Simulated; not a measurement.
A 6-atom cell of LiBeSb started from a crystallographic database, relaxed with r2SCAN. It is hexagonal, P6_3mc (No. 186); a = 4.163 Å, c = 6.769 Å in the conventional setting, 16.93 Å³ an atom. Around Li lie 3 Be at 2.60 Å and 6 Sb at 2.88–3.00 Å; around Be lie 4 Sb at 2.53–2.60 Å and 3 Li at 2.60 Å; around Sb lie 4 Be at 2.53–2.60 Å and 6 Li at 2.88–3.00 Å.

5 runs of the program on this cell differ in the functional (and in the settings that go with it). Levels are in eV from each run's valence top; v1 is the last filled band, c1 the first empty one.

Run A, mean stress -0.3 GPa (compression positive):
```tsv
point	v2	v1	c1	c2
Γ	-0.12	0.00	1.89	1.89
M	-2.75	-1.58	1.52	2.55
K	-3.75	-3.75	1.89	5.26
A	-0.96	-0.96	2.74	2.74
L	-2.50	-2.50	2.06	2.06
H	-1.86	-1.86	2.20	2.20
```

Run B, mean stress 0.0 GPa (compression positive):
```tsv
point	v2	v1	c1	c2
Γ	-0.12	0.00	1.50	1.50
M	-2.65	-1.51	1.13	2.14
K	-3.59	-3.59	1.50	4.74
A	-0.93	-0.93	2.32	2.32
L	-2.40	-2.40	1.67	1.67
H	-1.79	-1.79	1.80	1.80
```

Run C, mean stress -3.4 GPa (compression positive):
```tsv
point	v2	v1	c1	c2
Γ	-0.10	0.00	1.30	1.30
M	-2.51	-1.39	0.93	1.77
K	-3.43	-3.43	1.28	4.15
A	-0.85	-0.85	2.07	2.07
L	-2.27	-2.27	1.35	1.35
H	-1.66	-1.66	1.49	1.49
```

Run D, mean stress -0.2 GPa (compression positive):
```tsv
point	v2	v1	c1	c2
Γ	-0.10	0.00	1.59	1.59
M	-2.64	-1.47	1.19	2.12
K	-3.59	-3.59	1.55	4.66
A	-0.90	-0.90	2.41	2.41
L	-2.37	-2.37	1.67	1.67
H	-1.75	-1.75	1.82	1.82
```

Run E, mean stress -0.9 GPa (compression positive):
```tsv
point	v2	v1	c1	c2
Γ	-0.11	0.00	2.37	2.37
M	-2.82	-1.60	1.96	2.97
K	-3.87	-3.87	2.33	5.75
A	-0.96	-0.96	3.23	3.23
L	-2.56	-2.56	2.47	2.47
H	-1.90	-1.90	2.64	2.64
```

Question: Match the runs to LDA, r2SCAN, r2SCANh, DDH-PBE0, PBE0.

Answer: A is r2SCANh, B is r2SCAN, C is LDA, D is DDH-PBE0, E is PBE0. In order of the gap: LDA 0.93, r2SCAN 1.13, DDH-PBE0 1.19, r2SCANh 1.52, PBE0 1.96 eV.

No spin polarisation and no zero-point or thermal motion.

Spin-orbit coupling is left out, which matters wherever the heavy atoms make up the band edges.

The stress of a hybrid is loosely converged in these runs.

The meshes of the hybrids are coarse, so their gaps aren't converged to the digits shown.

Run times: 9 timed runs behind this (inputs of 6 atoms) needed 7.6 s to 3.5 min of wall time each (median 23 s), on 2 threads of AMD EPYC 7R13 (Zen 3), plus one NVIDIA H100 GPU for 3 of the runs. Of these: LDA single point, 7.6 s on 2 threads; PBE band structure, 11 s on 2 threads; PBE relaxation, 12 s on 2 threads; r2SCAN relaxation, 23 s on 2 threads; PBE0 single point, 47 s on one NVIDIA H100 GPU, with 2 threads; r2SCANh single point, 1.7 min on one NVIDIA H100 GPU, with 2 threads. Each time covers all that its run computed. The hosts were shared with other jobs. The program was a development build.
